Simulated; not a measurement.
HfOs: strain energy, fitted

HfOs, Pm-3m, a = 3.224 Å. The structure is a COD entry; whether it is the stable form wasn't checked. The program: PBEsol, PAW, 420 eV, Γ-centred 16×16×16 mesh on 2 atoms, Gaussian smearing 0.10 eV; no spin polarisation. Series: biaxial strain in the a-b plane, c and atoms relaxed; x is the strain in per cent. y is the free energy over the unstrained cell, V0 = 16.758 Å³/atom.

```
x (%) y (meV/atom)
 -4.5             ?
 -3.0         47.37
 -1.5         11.76
  0.0          0.00
  1.5         11.08
  3.0         43.40
  4.5         95.22
```

Task: Fit y = c2 x² + c3 x³ to the other rows, turn c2 into a modulus, and predict the missing energy.

Result: Least squares on the rows shown. y = 5.0421 x² − 0.075291 x³. In eV per unit strain² c2 is 50.42; M is the biaxial modulus (E = M V0 ε²): 50.42 × 160.2 / (16.758) = 482 GPa. At x = -4.5 the fit asked for gives 108.96 meV/atom. The run gave 104.16 meV/atom, so the fit is 4.80 meV/atom too high, 4.6 % of the span of the series, against an rms of 0.08 meV/atom on the fitted rows. The row lies outside the fitted range. With a term in x⁴ added, a fit to the same known rows predicts 108.61 meV/atom, no real gain.

Spin–orbit coupling is left out, which can shift energies with elements as heavy as these.

Wall times with 2 atoms in the input, where recorded: PBEsol single point, 8.9 s; PBEsol cell relaxation (6 runs), 81 s to 2.3 min each. They ran on one thread of Arm Neoverse V1. The times give a sense of scale, and aren't a controlled comparison. The hosts were shared, and the program was a development build.
